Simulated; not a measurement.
# LaN: a single-point run

Wanted: a converged single-point run for LaN, and a check of what comes out. The structure is shown as the input types it.

Program: an electronic-structure code. Level of theory: density functional or hybrid calculation with the settings of its input, plane waves (as first typed). These are calculated values, not measurements.

5 further runs of the same task are left out: 3 for a known fault of the program, 2 that didn't finish.

## 1. The structure to begin with

Symmetry: Fm-3m, No. 225, cubic system. The conventional cell has a = 5.306 Å, b = 5.306 Å, c = 5.306 Å, α = 90.00°, β = 90.00°, γ = 90.00°. La (site symmetry m-3m) has 6 N at 2.65 Å as nearest neighbours. Around N (site symmetry m-3m) lie 6 La at 2.65 Å.

Structure file:

```cif
data_structure
_symmetry_space_group_name_H-M 'P 1'
_symmetry_Int_Tables_number 1
_cell_length_a 3.7516
_cell_length_b 3.7516
_cell_length_c 3.7516
_cell_angle_alpha 60.000
_cell_angle_beta 60.000
_cell_angle_gamma 60.000
_cell_volume 37.34
loop_
_atom_site_label
_atom_site_type_symbol
_atom_site_fract_x
_atom_site_fract_y
_atom_site_fract_z
_atom_site_occupancy
La1 La 0.00000 0.00000 0.00000 1
N1 N 0.50000 0.50000 0.50000 1
```

## 2. The calculation

Input file input.yaml:

```yaml
crystal:
  lattice:
    - [0.0, 2.6527537466, 2.6527537466]
    - [2.6527537466, 0.0, 2.6527537466]
    - [2.6527537466, 2.6527537466, 0.0]
  atoms:
    - { symbol: La, position: [0.0, 0.0, 0.0] }
    - { symbol: "N", position: [0.5, 0.5, 0.5] }
kpoints:
  mp_grid: { grid: [6, 6, 6] }
hamiltonian:
  xc: pbe
scf:
  occupations: { method: fermi_dirac, width: 0.02 }
  n_extra_bands: 4
  mixing: { beta: 0.005 }
  max_iter: 70
output:
  forces: true
  stress: true
  eigenvalues: true
```

The run is started by

```sh
dft run input.yaml --threads 4 --pin off --max-ram 3686MiB --backend cpu --events-out ev --progress --plain --runs-dir out
```

**Question.** How will this run end, and is anything wrong with its input?

This run ends as converged. That alone doesn't make the input a sound one.

In the input, scf.mixing.beta is 0.005. The risk: mixing too weak. Here it converged all the same; such a setting changes the road, not the converged state.

The test: delete scf.mixing.beta (the default then holds).

Cost: of two timed runs behind this (inputs of 2 atoms), the shorter needed 1.3 s of wall time and the longer 1.7 s, on 4 threads (processor not recorded). For example: PBE single point, 1.7 s. The program was a development build.
